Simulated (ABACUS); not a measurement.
# HfN (Fm-3m) in ABACUS: reference runs, part 2 of 2

ABACUS 3.10.1.

### Step 3. Equation of state, PBE, 11.02 Å³/atom (volume scaled by 0.96)

INPUT reads:

```
INPUT_PARAMETERS
suffix              HfN
calculation         scf
basis_type          pw
pseudo_dir          ./
symmetry            1
dft_functional      pbe
ecutwfc             84
pseudo_rcut         10
nspin               1
nbands              13
ks_solver           dav
smearing_method     fd
smearing_sigma      0.00367493
scf_thr             1e-08
scf_nmax            100
mixing_type         broyden
mixing_beta         0.7
cal_force           1
cal_stress          1
kpar                4
```

STRU reads:

```
ATOMIC_SPECIES
Hf 178.4900 Hf.upf
N 14.0070 N.upf

LATTICE_CONSTANT
1.8897261246

LATTICE_VECTORS
0.0000000000 2.2255097759 2.2255097759
2.2255097759 0.0000000000 2.2255097759
2.2255097759 2.2255097759 0.0000000000

ATOMIC_POSITIONS
Direct

Hf
0.0
1
0.0000000000 0.0000000000 0.0000000000 1 1 1

N
0.0
1
0.5000000000 0.5000000000 0.5000000000 1 1 1
```

KPT reads:

```
K_POINTS
0
Gamma
10 10 10 0 0 0
```

Potentials or basis: PseudoDojo NC SR 0.4.1 PBE standard, plane waves.

Command:

```sh
OMP_NUM_THREADS=1 mpirun -np 4 abacus > log
```

running log:

```text
ABACUS v3.10.1

               Atomic-orbital Based Ab-initio Computation at UStc

 ------------------------------------------------------------------------------------

 READING GENERAL INFORMATION
                           global_out_dir = OUT.HfN/
                           global_in_card = INPUT
                               pseudo_dir = ./
                              orbital_dir =
                                    DSIZE = 4
                                    GSIZE = 1

 READING UNITCELL INFORMATION
                                    ntype = 2
                  lattice constant (Bohr) = 1.88973
              lattice constant (Angstrom) = 1

 READING ATOM TYPE 1
                               atom label = Hf
                      L=0, number of zeta = 1
                      L=1, number of zeta = 1
                      L=2, number of zeta = 1
             number of atom for this type = 1

 READING ATOM TYPE 2
                               atom label = N
                      L=0, number of zeta = 1
                      L=1, number of zeta = 1
                      L=2, number of zeta = 1
             number of atom for this type = 1

                        TOTAL ATOM NUMBER = 2
DIRECT COORDINATES
    atom                   x                   y                   z     mag                  vx                  vy                  vz
taud_Hf1            0.0000000000        0.0000000000        0.0000000000  0.0000        0.0000000000        0.0000000000        0.0000000000
taud_N1            0.5000000000        0.5000000000        0.5000000000  0.0000        0.0000000000        0.0000000000        0.0000000000

                          Volume (Bohr^3) = 148.77
                             Volume (A^3) = 22.0454

 Lattice vectors: (Cartesian coordinate: in unit of a_0)
                   +0            +2.22551            +2.22551
             +2.22551                  +0            +2.22551
             +2.22551            +2.22551                  +0
 Reciprocal vectors: (Cartesian coordinate: in unit of 2 pi/a_0)
            -0.224668           +0.224668           +0.224668
            +0.224668           -0.224668           +0.224668
            +0.224668           +0.224668           -0.224668
[... 228 lines left out ...]
----------------------------------------------------------
 E_KohnSham     -133.5845832803      -1817.5114975681
 E_Harris       -133.4729446699      -1815.9925763499
 E_Fermi        1.4466221426         19.6823039923
----------------------------------------------------------
[... 99 lines left out ...]
 Density error is 7.61409968678e-10
                          Error Threshold = 9.21582384413e-11
----------------------------------------------------------
     Energy           Rydberg                 eV
----------------------------------------------------------
 E_KohnSham     -133.8185410689      -1820.6946565842
 E_KS(sigma->0) -133.8183102788      -1820.6915165236
 E_Harris       -133.8185421360      -1820.6946711020
 E_band         -3.5394718872        -48.1569855761
 E_one_elec     -4.3361313117        -58.9960931154
 E_Hartree      13.1222503223        178.5373749655
 E_xc           -34.9371850996       -475.3447894346
 E_Ewald        -107.6670133997      -1464.8848688784
 E_entropy(-TS) -0.0004615802        -0.0062801213
 E_descf        0.0000000000         0.0000000000
 E_exx          0.0000000000         0.0000000000
 E_Fermi        1.4477813963         19.6980764478
----------------------------------------------------------

 charge density convergence is achieved
 final etot is -1820.6946566 eV
 EFERMI = 19.698076448 eV

 STATE ENERGY(eV) AND OCCUPATIONS    NSPIN == 1
 1/12 kpoint (Cartesian) = 0.0000 0.0000 0.0000 (1917 pws)
       1       -42.9341     0.00200000
       2       -11.3017     0.00200000
       3       -11.3017     0.00200000
       4       -11.3017     0.00200000
       5        1.86725     0.00200000
       6        16.5656     0.00200000
       7        16.5656     0.00200000
       8        19.2801     0.00199953
       9        19.2801     0.00199953
      10        19.2801     0.00199953
      11        21.7407    3.62382e-21
      12        21.7407    3.62382e-21
      13        21.8461    4.40407e-22
[... 61 lines left out ...]
 6/12 kpoint (Cartesian) = 0.11233 0.11233 0.11233 (1916 pws)
       1       -42.8582     0.00800000
       2       -12.4344     0.00800000
       3       -11.3998     0.00800000
       4       -11.3998     0.00800000
       5        4.86407     0.00800000
       6        10.4729     0.00800000
       7        13.1946     0.00800000
       8        13.1946     0.00800000
       9        23.1022    2.16456e-32
      10        23.5828    1.44718e-36
      11        23.5828    1.44718e-36
      12        24.3287    4.80943e-43
      13        29.0148    9.53110e-84

[... levels at 6 further k points ...]

------------------------------------------------------------------------------------------
 TOTAL-FORCE (eV/Angstrom)
------------------------------------------------------------------------------------------
                       Hf1         0.0000000000         0.0000000000         0.0000000000
                        N1         0.0000000000         0.0000000000         0.0000000000
------------------------------------------------------------------------------------------

----------------------------------------------------------------
 TOTAL-STRESS (KBAR)
----------------------------------------------------------------
       188.9486169817        -0.0000000000         0.0000000000
        -0.0000000000       188.9486169817         0.0000000000
        -0.0000000000         0.0000000000       188.9486169817
----------------------------------------------------------------
 TOTAL-PRESSURE: 188.948617 KBAR

 --------------------------------------------
 !FINAL_ETOT_IS -1820.6946565842483778 eV
 --------------------------------------------
```

What came out:

* Free energy: -1820.6947 eV
* Pressure: 18.9 GPa
* Band gap on the k mesh: none (metal or under the smearing width)

### Step 4. Equation of state, PBE, 11.25 Å³/atom (volume scaled by 0.98)

INPUT is that of step 3.

Changes to STRU since step 3:

```diff
@@ -8,5 +8,5 @@
 LATTICE_VECTORS
-0.0000000000 2.2255097759 2.2255097759
-2.2255097759 0.0000000000 2.2255097759
-2.2255097759 2.2255097759 0.0000000000
+0.0000000000 2.2408586042 2.2408586042
+2.2408586042 0.0000000000 2.2408586042
+2.2408586042 2.2408586042 0.0000000000
```

KPT is that of step 3.

Command:

```sh
OMP_NUM_THREADS=1 mpirun -np 4 abacus > log
```

The run converged. Its results:

```
Free energy            : -1820.7389 eV
Pressure               : 12.1 GPa
Band gap on the k mesh : none (metal or under the smearing width)
```

### Step 5. Equation of state, PBE, 11.48 Å³/atom

INPUT is that of step 4.

Changes to STRU since step 4:

```diff
@@ -8,5 +8,5 @@
 LATTICE_VECTORS
-0.0000000000 2.2408586042 2.2408586042
-2.2408586042 0.0000000000 2.2408586042
-2.2408586042 2.2408586042 0.0000000000
+0.0000000000 2.2560000000 2.2560000000
+2.2560000000 0.0000000000 2.2560000000
+2.2560000000 2.2560000000 0.0000000000
```

KPT is that of step 4.

Command:

```sh
OMP_NUM_THREADS=1 mpirun -np 4 abacus > log
```

Results (log left out):

* Free energy: -1820.7646 eV
* Pressure: 5.9 GPa
* Band gap on the k mesh: none (metal or under the smearing width)

### Step 6. Equation of state, PBE, 11.71 Å³/atom (volume scaled by 1.02)

INPUT is that of step 5.

Changes to STRU since step 5:

```diff
@@ -8,5 +8,5 @@
 LATTICE_VECTORS
-0.0000000000 2.2560000000 2.2560000000
-2.2560000000 0.0000000000 2.2560000000
-2.2560000000 2.2560000000 0.0000000000
+0.0000000000 2.2709408328 2.2709408328
+2.2709408328 0.0000000000 2.2709408328
+2.2709408328 2.2709408328 0.0000000000
```

KPT is that of step 5.

Potentials or basis: PseudoDojo NC SR 0.4.1 PBE standard, plane waves.

Command:

```sh
OMP_NUM_THREADS=1 mpirun -np 4 abacus > log
```

Results (log left out):

```
Free energy            : -1820.7736 eV
Pressure               : 0.4 GPa
Band gap on the k mesh : none (metal or under the smearing width)
```

### Step 7. Equation of state, PBE, 11.94 Å³/atom (volume scaled by 1.04)

INPUT is that of step 6.

Changes to STRU since step 6:

```diff
@@ -8,5 +8,5 @@
 LATTICE_VECTORS
-0.0000000000 2.2709408328 2.2709408328
-2.2709408328 0.0000000000 2.2709408328
-2.2709408328 2.2709408328 0.0000000000
+0.0000000000 2.2856876150 2.2856876150
+2.2856876150 0.0000000000 2.2856876150
+2.2856876150 2.2856876150 0.0000000000
```

KPT is that of step 6.

Command:

```sh
OMP_NUM_THREADS=1 mpirun -np 4 abacus > log
```

It converged, with:

```
Free energy            : -1820.7676 eV
Pressure               : -4.6 GPa
Band gap on the k mesh : none (metal or under the smearing width)
```

### Step 8. Equation of state, PBE, 12.17 Å³/atom (volume scaled by 1.06)

INPUT is that of step 7.

Changes to STRU since step 7:

```diff
@@ -8,5 +8,5 @@
 LATTICE_VECTORS
-0.0000000000 2.2856876150 2.2856876150
-2.2856876150 0.0000000000 2.2856876150
-2.2856876150 2.2856876150 0.0000000000
+0.0000000000 2.3002465274 2.3002465274
+2.3002465274 0.0000000000 2.3002465274
+2.3002465274 2.3002465274 0.0000000000
```

KPT is that of step 7.

Command:

```sh
OMP_NUM_THREADS=1 mpirun -np 4 abacus > log
```

The run converged. Its results:

- Free energy: -1820.7480 eV
- Pressure: -9.1 GPa
- Band gap on the k mesh: none (metal or under the smearing width)

### Step 9. Equation of state, PBE

Potentials or basis: PseudoDojo NC SR 0.4.1 PBE standard, plane waves.

No new run: the results of the series are fitted here.

What came out:

```
Equilibrium volume                      : 11.73 Å³/atom
Bulk modulus                            : 266 GPa
Pressure derivative of the bulk modulus : 4.3
```

Energy against volume, from the lowest point:
```tsv
volume (Å³/atom)	energy (meV/atom)
10.793	71.92
11.023	39.49
11.252	17.36
11.482	4.50
11.712	0.00
11.941	3.02
12.171	12.83
```

Spin-orbit coupling is left out, which matters for the levels of Hf. Zero-point motion and thermal expansion aren't in these numbers.

### Step 10. Single point, PBE

Changes to INPUT since step 8:

```diff
@@ -20,2 +20,4 @@
 cal_stress          1
-kpar                4
+out_chg             1
+out_pot             2
+out_elf             1
```

Changes to STRU since step 8:

```diff
@@ -8,5 +8,5 @@
 LATTICE_VECTORS
-0.0000000000 2.3002465274 2.3002465274
-2.3002465274 0.0000000000 2.3002465274
-2.3002465274 2.3002465274 0.0000000000
+0.0000000000 2.2560000000 2.2560000000
+2.2560000000 0.0000000000 2.2560000000
+2.2560000000 2.2560000000 0.0000000000
```

KPT is that of step 8.

Command:

```sh
OMP_NUM_THREADS=1 mpirun -np 4 abacus > log
```

The run converged. Its results:

```
Free energy            : -1820.7646 eV
Pressure               : 5.9 GPa
Band gap on the k mesh : none (metal or under the smearing width)
```

Levels at points of the mesh, in eV from the Fermi level:
```tsv
k point	band 5	band 6	band 7	band 8	band 9	band 10	band 11	band 12
(0.00, 0.00, 0.00)	-17.59	-3.08	-3.08	-0.39	-0.39	-0.39	1.75	1.94
(0.50, 0.50, 0.50)	-14.84	-8.98	-6.29	-6.29	3.22	3.68	3.68	4.41
(0.50, 0.50, 0.00)	-16.51	-5.50	-3.87	-3.76	-3.76	4.09	5.52	5.52
```

### Step 11. Single point, PBE (atoms moved at random, drawn with an rms of 0.05 Å)

Changes to INPUT since step 10:

```diff
@@ -20,4 +20,2 @@
 cal_stress          1
-out_chg             1
-out_pot             2
-out_elf             1
+kpar                4
```

Changes to STRU since step 10:

```diff
@@ -18,3 +18,3 @@
 1
-0.0000000000 0.0000000000 0.0000000000 1 1 1
+0.0255780000 0.0115180000 -0.0135500000 1 1 1
 
@@ -23,2 +23,2 @@
 1
-0.5000000000 0.5000000000 0.5000000000 1 1 1
+0.4868130000 0.5028510000 0.5136500000 1 1 1
```

KPT is that of step 10.

Command:

```sh
OMP_NUM_THREADS=1 mpirun -np 4 abacus > log
```

It converged, with:

```yaml
Free_energy: -1820.6899 eV
Pressure: 7.8 GPa
Largest_force: 1.389 eV/Å
Band_gap_on_the_k_mesh: none (metal or under the smearing width)
```

Forces on the atoms (eV/Å):
```
Hf   0.490 -0.307 -1.263
N   -0.490  0.307  1.263
```

Stress tensor (GPa, compression positive):
```
 6.68  0.08  0.48
 0.08  6.30 -0.31
 0.48 -0.31 10.30
```

Levels at points of the mesh, in eV from the Fermi level:
```
           k point  band 6  band 7  band 8  band 9  band 10  band 11
(0.00, 0.00, 0.00)   -3.33   -3.30   -3.27   -0.39    -0.19    -0.11
(0.50, 0.00, 0.00)   -8.96   -6.32   -6.31    3.13     3.63     3.72
(0.00, 0.50, 0.00)   -8.98   -6.27   -6.23    3.17     3.48     3.66
(0.50, 0.50, 0.00)   -5.48   -4.19   -3.79   -3.45     4.12     5.45
(0.00, 0.00, 0.50)   -8.97   -6.30   -6.26    3.13     3.57     3.69
(0.50, 0.00, 0.50)   -5.51   -4.66   -3.82   -2.94     4.16     5.46
(0.00, 0.50, 0.50)   -5.51   -4.63   -3.81   -2.98     4.15     5.46
(0.50, 0.50, 0.50)   -8.98   -6.29   -6.25    3.14     3.53     3.68
```

Spin-orbit coupling is left out, which matters for the levels of Hf.

### Step 12. The runs side by side

```csv
task,cell,gap on the mesh (eV),pressure (GPa)
equation of state,as given,-,-
single point,as given,none,5.9
single point,"atoms moved at random, drawn with an rms of 0.05 Å",none,7.8
```

Alike in all rows: level PBE; potentials or basis PseudoDojo NC SR 0.4.1 PBE standard, plane waves; no spin polarisation; k mesh 10 × 10 × 10; cutoff (eV) 1143; smearing fermi-dirac 0.05 eV.

Total energies depend on the potentials used, so only differences within one code and one set of settings carry meaning.
